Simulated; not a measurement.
ZnSe (F-43m): gap, valleys and masses

```xyz
2
Lattice="0.0000 2.8166 2.8166 2.8166 0.0000 2.8166 2.8166 2.8166 0.0000" Properties=species:S:1:pos:R:3 pbc="T T T"
Zn    0.0000    0.0000    0.0000
Se    4.2249    4.2249    4.2249
```

Computed, not measured; unless marked otherwise by PBEsol, all-electron LAPW, with spin-orbit coupling. k mesh 8×8×8, fixed occupations, basis error target 1 meV/atom. The cell was relaxed by PAW under this functional.

Extrema are searched on a 10×10×10 mesh and refined by Newton steps; masses come from band slopes 0.005 Å⁻¹ away, 1/m* = (1/ħ²) d²E/dk², negative for holes (the finite step makes the lightest masses up to about 3 % heavy). k is in units of the reciprocal vectors.

Q: Where are the band edges, and is the gap direct?

A: The valence maximum lies at Gamma (0.000, 0.000, 0.000) and the conduction minimum at Gamma (0.000, 0.000, 0.000), so the Kohn-Sham gap of 1.116 eV is direct.

Q: What are the electron masses at the edge?

A: The principal masses are 0.0896, 0.0896, 0.0896 mₑ. One valley has a density-of-states mass (m₁m₂m₃)^(1/3) = 0.0896; the direction-averaged conductivity mass 3/Σ(1/mᵢ) is 0.0896 mₑ.

Q: Several bands lie at or near the hole edge, or its surface isn't an ellipsoid. What are the masses by direction?

A: 

```csv
direction,branch from the edge (spin pairs averaged),its level at the point (eV from the edge),m*/mₑ
100,1,0.000,-0.553
100,2,0.000,-0.118
100,3,-0.387,-0.261
110,1,0.000,-0.969
110,2,0.000,-0.108
110,3,-0.387,-0.261
111,1,0.000,-1.25
111,2,0.000,-0.106
111,3,-0.387,-0.261
11-2,1,0.000,-0.969
11-2,2,0.000,-0.108
11-2,3,-0.387,-0.261
```

Q: What gap does PAW give in the same cell?

A: 1.113 eV, -3 meV from the LAPW value.

Q: What does spin-orbit coupling change?

A: The gap goes from 1.242 to 1.116 eV. The valence levels at the maximum lie at 0.000, 0.000, -0.387 eV (pairs).

Q: Cells strained by ±0.5 % (all lengths, zz alone, equal engineering shears γ in yz, zx, xy; ions relaxed) give deformation potentials. How do the edge levels move, in eV per unit strain against the centre of the top valence set?

A: 

| point | k | side | bands | level (eV) | d/dlnV | d/dε_zz | d/dγ | split/ε_zz | split/γ |
| --- | --- | --- | --- | --- | --- | --- | --- | --- | --- |
| Gamma | 0.00 0.00 0.00 | valence | 4 | 0.000 | 0.00 | 0.00 | 0.00* | 2.51 | 6.10 |
| Gamma | 0.00 0.00 0.00 | conduction | 2 | 1.116 | -3.96 | -3.96 | -0.01* | – | – |
| X | 0.50 0.50 0.00 | valence | 2 | -2.314 | 3.73 | 7.44 | -0.02* | – | – |
| X | 0.50 0.50 0.00 | conduction | 2 | 2.676 | 2.38 | 5.45 | -0.01* | – | – |
| X | 0.50 0.00 0.50 | valence | 2 | -2.314 | 3.73 | 1.87 | -0.02* | – | – |
| X | 0.50 0.00 0.50 | conduction | 2 | 2.676 | 2.38 | 0.84 | -0.01* | – | – |
| L | 0.00 0.50 0.00 | valence | 2 | -0.914 | 1.52 | 1.51 | -1.90 | – | – |
| L | 0.00 0.50 0.00 | conduction | 2 | 2.354 | -1.65 | -1.65 | -3.82 | – | – |
| L | 0.50 0.50 0.50 | valence | 2 | -0.914 | 1.52 | 1.51 | 5.67 | – | – |
| L | 0.50 0.50 0.50 | conduction | 2 | 2.354 | -1.65 | -1.65 | 11.43 | – | – |

The quartet at Γ splits by 2|b|ε_zz and by 2√3|d|(γ/2), so |b| = 1.26 eV and |d| = 3.52 eV.

Sets with another level within 0.15 eV are left out, since it mixes in under strain; the reference set stays in any case. Entries marked * vanish by symmetry to first order; what they show is the residue of the finite step. These cells use a basis error target of 0.5 meV/atom.

Caveats: semilocal gaps are low, and what follows the gap (onsets, screening, light masses) shifts with it; the frozen-core PAW files of the compared runs were fitted under PBE, their cores solved anew for this functional.

Timing: 13 timed runs behind this (inputs of 2 atoms) took 11 s to 11 min of wall time each (median 2.1 min), on one thread of Arm Neoverse V2. For example: PBEsol band structure with spin-orbit coupling, 2.1 min. Launch command: `dft run input.yaml --threads 1 --pin off --max-ram 3072MiB --backend cpu --events-out ev --progress --plain --runs-dir out`. The hosts were shared, so the times are rough. The program was a development build.
